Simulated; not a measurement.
A run of the program is set up as follows.

The input input.yaml:

```yaml
crystal:
  lattice:
    - [2.8356121658, 0.0, 0.0]
    - [-1.4178060829, 2.4557121709, 0.0]
    - [0.0, 0.0, 4.6790467194]
  atoms:
    - { symbol: Ni, position_ang: [0.0, 0.0, 2.3395233597], spin: 0.53 }
    - { symbol: O, position_ang: [-1.0e-10, 1.6371414473, 1.3754572527] }
    - { symbol: O, position_ang: [1.417806083, 0.8185707236, 3.3035894667] }
kpoints:
  mp_grid: { grid: [11, 11, 6] }
scf:
  occupations: { method: gaussian, width: 0.01 }
hamiltonian:
  xc: r2scan
  dispersion: d3bj
  pseudopotentials: { kind: all_electron, lapw: { basis_error: 0.001 } }
  hubbard:
    occupation_matrices:
      s0_up:
        matrix:
          - [0.98, 0.0, 0.0, 0.0, 0.0]
          - [0.0, 0.98, 0.0, 0.0, 0.0]
          - [0.0, 0.0, 0.98, 0.0, 0.0]
          - [0.0, 0.0, 0.0, 0.98, 0.0]
          - [0.0, 0.0, 0.0, 0.0, 0.98]
      s0_down:
        matrix:
          - [0.970056, -0.074871, -0.045831, 0.041203, 0.006569]
          - [-0.074871, 0.416256, -0.345089, 0.310239, 0.049461]
          - [-0.045831, -0.345089, 0.768757, 0.189909, 0.030277]
          - [0.041203, 0.310239, 0.189909, 0.80927, -0.02722]
          - [0.006569, 0.049461, 0.030277, -0.02722, 0.97566]
    sites:
      - { site: 0, l: d, u_eff: 2, starting_ns: [{ spin: up, occupation_matrix: s0_up }, { spin: down, occupation_matrix: s0_down }] }
    double_counting: fll
    projectors: ortho-atomic
magnetization:
  spin_polarized: true
  spin_locking: { lock_spins: true }
output:
  eigenvalues: true
  optics:
    e_range: [0, 20]
    de: 0.1
    sigma: 0.1
    nscf_kmesh: { grid: [13, 13, 7] }
```

Potentials or basis: all-electron LAPW, scalar-relativistic.

Command:

```console
$ dft run input.yaml --threads 4 --pin off --max-ram 10240MiB --backend cpu --events-out ev --progress --plain --runs-dir out
```

(1) Predict the band gap on the k mesh.

Answers

(1) 0.59 eV, indirect (least direct gap 0.87 eV).

Caveat: the magnetic state may not be the lowest; local fields are left out; the typed start of the occupations wasn't kept; each atom's moment is held at its typed value, so this isn't a free magnetic state; an odd mesh through Γ misses points on the zone boundary, where band edges often lie; the dispersion damping was fitted for another functional or another form of the correction; the starting moments weren't kept.

Time and hardware: the run behind this (3 atoms in its input) took 12 min (wall time) on 4 threads of Arm Neoverse V2, with a peak memory of 3.9 GiB. The host was shared, and the program was a development build.
